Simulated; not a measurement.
# Te₂Pt: a line through an energy map

Aim: follow the energy of Te2Pt (P-3m1, No. 164; 3 atoms in the cell) along one coordinate, total spin moment of the cell, held fixed, with the other held at volume per atom = 29.68 Å³.

The COD entry's cell or inner coordinates are ideal or old and differ from later refinements, so a difference from it is no clean test against experiment.

Program: an electronic-structure code. Level of theory: DFT LDA, scalar-relativistic, plane waves, PAW. These are calculated values, not measurements.

4 further runs of the same task are left out: 1 that didn't finish, 3 set aside as unsound or not needed. Runs told in other sessions of the task aren't counted.

### Step 1. The structure to begin with

Symmetry: P-3m1, No. 164, trigonal system. The conventional cell has a = 4.020 Å, b = 4.020 Å, c = 5.091 Å, α = 90.00°, β = 90.00°, γ = 120.00°. Te (site symmetry 3m) has 3 Pt at 2.68 Å in its first shell of neighbours. Pt (site symmetry -3m) is surrounded by 6 Te at 2.68 Å.

Coordinates:

```
CELL_PARAMETERS angstrom
4.01972 0.00000 0.00000
-2.00986 3.48118 0.00000
0.00000 0.00000 5.09085
ATOMIC_POSITIONS crystal
Te 0.33333 0.66667 0.26331
Te 0.66667 0.33333 0.73669
Pt 0.00000 0.00000 0.00000
```

It is the result of an earlier relaxation at this level (volume 23.75 Å³/atom; gap on the mesh: none (metal)).

### Step 2. The scan

The energy is mapped over volume and a fixed ferromagnetic moment.

First coordinate, volume per atom: 5 values from 17.81 to 29.68 Å³. Second coordinate, total spin moment of the cell, held fixed: 7 values from 0.000 to 0.500 μB.

Nothing else is relaxed (shape and fractional coordinates fixed). Points are written as (first, second).

### Step 3. The run at (29.68 Å³, 0.000 μB)

The input, input.yaml:

```yaml
crystal:
  lattice:
    - [4.3301308325, 0.0, 0.0]
    - [-2.1650654162, 3.7500033026, 0.0]
    - [0.0, 0.0, 5.4839865134]
  atoms:
    - { symbol: Te, position: [0.3333333333, 0.6666666667, 0.2633098786] }
    - { symbol: Te, position: [0.6666666667, 0.3333333333, 0.7366901214] }
    - { symbol: Pt, position: [0.0, 0.0, 0.0] }
basis:
  ecutwfc: 420
kpoints:
  mp_grid: { grid: [12, 12, 10] }
hamiltonian:
  xc: lda
  pseudopotentials: { kind: paw, paw: { folder: soft_1 } }
scf:
  occupations: { method: gaussian, width: 0.15 }
  lower_state_search: "off"
output:
  forces: true
  stress: true
  eigenvalues: true
```

The run is started by

```
$ dft run input.yaml --threads 2 --pin off --max-ram 4096MiB --backend cpu --events-out ev --progress --plain --runs-dir out
```

The program printed, cut to the lines that bear on the results:

```text
Warning: <dir> the record states the generating functional pbe (its physics header spells it `PBE`), which answers neither for hamiltonian.xc's functional nor for the lda family's — results may be inconsistent (PPs are generated against a specific XC)
[...]
Warning: RAYON_NUM_THREADS=2 ignored (pool sized by the plan → 2); use --threads N
[...]
Pseudopotentials: kind: paw
Pseudopotential: Te, paw, valence charge 16, recommended cutoff 420 eV (normal), <dir>
Pseudopotential: Pt, paw, valence charge 18, recommended cutoff 420 eV (normal), <dir>
Functional definition: SPW92
[...]
Crystal: 3 atoms, lattice volume = 89.049 Å³
Basis set: ecut = 420 eV, 1765 PW (Γ)
Bands: 30, of which v1, the nominal top of the filled ones, is band 25 counted from 1 (24 counted from 0)
Symmetry: 12 space group operations
Space group: P-3m1 (ITA 164), of the structure as read, at distance tolerance 4.5e-5 Å
k-points: 162 of 1440
[...]
SCF iter   1: F=—  HF=-25902.199892 eV  |F-HF|=—  |Δ(HF+E_count)|=         —  Δρ=7.66e-2  dr2=7.66e0  ethr=3.10e-3  ⟨swp⟩=7.1  Hψ=21706  notcnv=0
[...]
SCF iter   8: F=-25901.052889 eV  HF=-25901.052889 eV  |F-HF|=2.65e-8  |Δ(HF+E_count)|=   7.12e-8  Δρ=5.38e-6  dr2=3.47e-8  ethr=2.00e-10  ⟨swp⟩=8.2  Hψ=22829  notcnv=0
[...]
SCF converged after 8 iterations
Free energy (F): -25901.052889 eV
[...]
E sigma→0 (E₀):  -25901.044083 eV
Entropy (-TS):   -0.017614 eV (-5.871 meV/atom)
Fermi energy:    9.768316 eV
[...]
--- Forces (eV/Å), atoms counted from 1 ---
  atom   1  Te     0.00000000    -0.00000000    -1.40491968
  atom   2  Te    -0.00000000     0.00000000     1.40491968
  atom   3  Pt     0.00000000    -0.00000000     0.00000000
[...]
--- Stress (GPa, compression-positive) ---
      -16.082142      -0.000000       0.000000
       -0.000000     -16.082142      -0.000000
        0.000000      -0.000000     -12.106152
  P = ⅓ Tr σ = -14.7568 GPa (-147.568 kbar)
--- Band table (eV; the first three rows and the last of 162) ---
[...]
```

It took 24 s on 2 threads of Arm Neoverse N1, shared host; peak memory 0.55 GiB.

### Step 4. Grid point (29.68 Å³, 0.083 μB)

Edit input.yaml of step 3 so:

```diff
@@ -8,3 +8,3 @@
     - { symbol: Te, position: [0.6666666667, 0.3333333333, 0.7366901214] }
-    - { symbol: Pt, position: [0.0, 0.0, 0.0] }
+    - { symbol: Pt, position: [0.0, 0.0, 0.0], spin: 0.083 }
 basis:
@@ -23 +23,6 @@
   eigenvalues: true
+  populations: true
+magnetization:
+  spin_polarized: true
+  initial_magnetization: 0.0833
+  spin_locking: { lock_magnetization: hard }
```

The run is started by

```
$ dft run input.yaml --threads 2 --pin off --max-ram 4096MiB --backend cpu --events-out ev --progress --plain --runs-dir out
```

The program printed, cut to the lines that bear on the results:

```text
[...]
SCF converged after 10 iterations
Stability checked in part: among states of this total moment the steps that led to this state did not find it unstable. No probe was made; neither looks for a lower state of another moment (fixed_total_moment; see scf.lower_state_search)
an eigenvalue changed by more than its tolerance at an iteration that met the thresholds in force, so the SCF went on 1 time: the last check found none over its tolerance
Magnetization: 0.0833 μB (25.0417 up, 24.9583 down)
Absolute magnetization: 0.0834 μB (∫|ρ↑−ρ↓|, with the PAW one-centre terms)
Spin contamination: 0.0000 ħ² per cell (⟨S²⟩ above its minimum at these occupations)
Per-site moments (μB) at R_I (Å): [(0.016192947426524475, 1.190911992702785), (0.016192947426524388, 1.190911992702785), (0.025484557928600632, 1.190911992702785)]
Free energy (F): -25901.051039 eV
[...]
E sigma→0 (E₀):  -25901.042273 eV
Entropy (-TS):   -0.017531 eV (-5.844 meV/atom)
Fermi energy:    9.765768 (↑ 9.810330, ↓ 9.721205) eV
[...]
--- Forces (eV/Å), atoms counted from 1 ---
  atom   1  Te     0.00000000    -0.00000000    -1.40381171
  atom   2  Te    -0.00000000     0.00000000     1.40381171
  atom   3  Pt    -0.00000000    -0.00000000     0.00000000
[...]
--- Stress (GPa, compression-positive) ---
      -16.079091      -0.000000       0.000000
       -0.000000     -16.079091      -0.000000
        0.000000      -0.000000     -12.098986
  P = ⅓ Tr σ = -14.7524 GPa (-147.524 kbar)
--- Band table (eV; the first three rows and the last of 324) ---
[...]
--- Löwdin populations: 3 sites ---
  site symbol       q [e]    m [muB]
     0     Te     15.9914     0.0291
     1     Te     15.9914     0.0291
     2     Pt     17.8141     0.0232
  spilling = 0.004060 (of n_electrons = 50.000000)
```

Wall time 71 s (2 threads of Arm Neoverse N1, shared host); peak memory 0.75 GiB.

### Step 5. The run at (29.68 Å³, 0.167 μB)

Edit input.yaml of step 4 so:

```diff
@@ -8,3 +8,3 @@
     - { symbol: Te, position: [0.6666666667, 0.3333333333, 0.7366901214] }
-    - { symbol: Pt, position: [0.0, 0.0, 0.0], spin: 0.083 }
+    - { symbol: Pt, position: [0.0, 0.0, 0.0], spin: 0.167 }
 basis:
@@ -26,3 +26,3 @@
   spin_polarized: true
-  initial_magnetization: 0.0833
+  initial_magnetization: 0.1667
   spin_locking: { lock_magnetization: hard }
```

The run is started by

```
$ dft run input.yaml --threads 2 --pin off --max-ram 4096MiB --backend cpu --events-out ev --progress --plain --runs-dir out
```

The program printed, cut to the lines that bear on the results:

```text
Warning: <dir> the record states the generating functional pbe (its physics header spells it `PBE`), which answers neither for hamiltonian.xc's functional nor for the lda family's — results may be inconsistent (PPs are generated against a specific XC)
[...]
Warning: output.stress: scf.convergence.dr2_threshold = 1e-7 eV (the SCF's general default) is looser than the 3e-10 eV advised for a printed stress (1e-10 eV for each atom of the cell: 3). What an SCF threshold leaves in a stress goes as its square root, and in the free energy as the [...]
Warning: RAYON_NUM_THREADS=2 ignored (pool sized by the plan → 2); use --threads N
[...]
Pseudopotentials: kind: paw
Pseudopotential: Te, paw, valence charge 16, recommended cutoff 420 eV (normal), <dir>
Pseudopotential: Pt, paw, valence charge 18, recommended cutoff 420 eV (normal), <dir>
Functional definition: SPW92
[...]
Crystal: 3 atoms, lattice volume = 89.049 Å³
Basis set: ecut = 420 eV, 1765 PW (Γ)
Bands: 31, of which v1, the nominal top of the filled ones, is band 25 counted from 1 (24 counted from 0)
Symmetry: 12 space group operations
[...]
Magnetization: 0.1667 μB (25.0833 up, 24.9167 down)
Absolute magnetization: 0.1668 μB (∫|ρ↑−ρ↓|, with the PAW one-centre terms)
Spin contamination: 0.0000 ħ² per cell (⟨S²⟩ above its minimum at these occupations)
Per-site moments (μB) at R_I (Å): [(0.03243261772359825, 1.190911992702785), (0.032432617723598324, 1.190911992702785), (0.050921648846043006, 1.190911992702785)]
Free energy (F): -25901.045408 eV
[...]
E sigma→0 (E₀):  -25901.036842 eV
Entropy (-TS):   -0.017132 eV (-5.711 meV/atom)
Fermi energy:    9.757828 (↑ 9.848779, ↓ 9.666876) eV
[...]
--- Forces (eV/Å), atoms counted from 1 ---
  atom   1  Te     0.00000000    -0.00000000    -1.40068830
  atom   2  Te    -0.00000000     0.00000000     1.40068830
  atom   3  Pt     0.00000000     0.00000000     0.00000000
[...]
--- Stress (GPa, compression-positive) ---
      -16.069929      -0.000000       0.000000
       -0.000000     -16.069929      -0.000000
        0.000000      -0.000000     -12.077428
  P = ⅓ Tr σ = -14.7391 GPa (-147.391 kbar)
--- Band table (eV; the first three rows and the last of 324) ---
[...]
--- Löwdin populations: 3 sites ---
  site symbol       q [e]    m [muB]
     0     Te     15.9913     0.0583
     1     Te     15.9913     0.0583
     2     Pt     17.8146     0.0463
  spilling = 0.004058 (of n_electrons = 50.000000)
```

It took 70 s on 2 threads of Arm Neoverse N1, shared host; peak memory 0.75 GiB.

### Step 6. Grid point (29.68 Å³, 0.250 μB)

Edit input.yaml of step 5 so:

```diff
@@ -8,3 +8,3 @@
     - { symbol: Te, position: [0.6666666667, 0.3333333333, 0.7366901214] }
-    - { symbol: Pt, position: [0.0, 0.0, 0.0], spin: 0.167 }
+    - { symbol: Pt, position: [0.0, 0.0, 0.0], spin: 0.25 }
 basis:
@@ -26,3 +26,3 @@
   spin_polarized: true
-  initial_magnetization: 0.1667
+  initial_magnetization: 0.25
   spin_locking: { lock_magnetization: hard }
```

The run is started by

```
$ dft run input.yaml --threads 2 --pin off --max-ram 4096MiB --backend cpu --events-out ev --progress --plain --runs-dir out
```

The program printed, cut to the lines that bear on the results:

```text
[...]
SCF converged after 10 iterations
Stability checked in part: among states of this total moment the steps that led to this state did not find it unstable. No probe was made; neither looks for a lower state of another moment (fixed_total_moment; see scf.lower_state_search)
an eigenvalue changed by more than its tolerance at an iteration that met the thresholds in force, so the SCF went on 1 time: the last check found none over its tolerance
Magnetization: 0.2500 μB (25.1250 up, 24.8750 down)
Absolute magnetization: 0.2502 μB (∫|ρ↑−ρ↓|, with the PAW one-centre terms)
Spin contamination: 0.0000 ħ² per cell (⟨S²⟩ above its minimum at these occupations)
Per-site moments (μB) at R_I (Å): [(0.04877426770554431, 1.190911992702785), (0.04877426770554428, 1.190911992702785), (0.07595463157457648, 1.190911992702785)]
Free energy (F): -25901.035756 eV
[...]
E sigma→0 (E₀):  -25901.027603 eV
Entropy (-TS):   -0.016305 eV (-5.435 meV/atom)
Fermi energy:    9.743468 (↑ 9.885303, ↓ 9.601633) eV
[...]
--- Forces (eV/Å), atoms counted from 1 ---
  atom   1  Te     0.00000000    -0.00000000    -1.39512575
  atom   2  Te    -0.00000000     0.00000000     1.39512575
  atom   3  Pt     0.00000000    -0.00000000     0.00000000
[...]
--- Stress (GPa, compression-positive) ---
      -16.053969      -0.000000       0.000000
       -0.000000     -16.053969      -0.000000
        0.000000      -0.000000     -12.040287
  P = ⅓ Tr σ = -14.7161 GPa (-147.161 kbar)
--- Band table (eV; the first three rows and the last of 324) ---
[...]
--- Löwdin populations: 3 sites ---
  site symbol       q [e]    m [muB]
     0     Te     15.9910     0.0877
     1     Te     15.9910     0.0877
     2     Pt     17.8153     0.0690
  spilling = 0.004056 (of n_electrons = 50.000000)
```

Run time: 70 s. Hardware: 2 threads of Arm Neoverse N1, shared host; peak memory 0.75 GiB.

(Continued in part 2 of 2.)
